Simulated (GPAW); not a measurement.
GaP:

```xyz
4
Lattice="3.8417 0.0000 0.0000 -1.9209 3.3270 0.0000 0.0000 0.0000 6.3329" Properties=species:S:1:pos:R:3 pbc="T T T"
Ga    0.0000    2.2180    0.0003
Ga    1.9209    1.1090    3.1668
P     0.0000    2.2180    2.3682
P     1.9209    1.1090    5.5346
```

Measurements of this composition are mostly on another form, of space group No. 216.

```yaml
Program: GPAW 26.7.0
Task: relaxation of cell and atoms
Functional: PBE
Dispersion: D3(BJ)
Potentials_or_basis: GPAW PAW data sets (gpaw-data 1.2.1)
Cutoff: 600 eV
Basis: pw
k_mesh: 8 × 8 × 4
Occupations: fermi-dirac, width 0.05 eV
Spin: no spin polarisation
```

At the start: pressure 1.8 GPa; volume 20.24 Å³/atom.

Where does the relaxation end?

Over 6 steps the energy falls by 2.4 meV/atom and the volume is 20.67 Å³/atom (+2.1 %); space group P6_3mc (No. 186, to 0.05 Å).

The path:
| step | energy change (eV) | largest force (eV/Å) | pressure (GPa) | volume (Å³) |
| --- | --- | --- | --- | --- |
| 1 | 0.0000 | 0.0160 | 1.83 | 80.94 |
| 2 | -0.0016 | 0.0117 | 1.67 | 81.08 |
| 3 | -0.0041 | 0.0042 | 1.36 | 81.35 |
| 4 | -0.0069 | 0.0041 | 0.94 | 81.73 |
| 5 | -0.0088 | 0.0104 | 0.45 | 82.18 |
| 6 | -0.0095 | 0.0108 | -0.07 | 82.67 |

Final structure:
```cif
data_structure
_symmetry_space_group_name_H-M 'P 1'
_symmetry_Int_Tables_number 1
_cell_length_a 3.8688
_cell_length_b 3.8688
_cell_length_c 6.3776
_cell_angle_alpha 90.000
_cell_angle_beta 90.000
_cell_angle_gamma 120.000
_cell_volume 82.67
loop_
_atom_site_label
_atom_site_type_symbol
_atom_site_fract_x
_atom_site_fract_y
_atom_site_fract_z
_atom_site_occupancy
Ga1 Ga 0.33333 0.66667 0.00020 1
Ga2 Ga 0.66667 0.33333 0.50020 1
P1 P 0.33333 0.66667 0.37380 1
P2 P 0.66667 0.33333 0.87380 1
```

Caveat: the data sets keep Ga 3d, Li 1s and Be 1s frozen, and some such compounds lay over 1.5 % in volume off other programs; the real-space grid changes only in steps as the cell moves.

The PBE+D3(BJ) cell relaxation behind this (4 atoms in its input) took 2.1 min of wall time on one thread of Arm Neoverse V2. The host was shared with other jobs, which can slow a run.
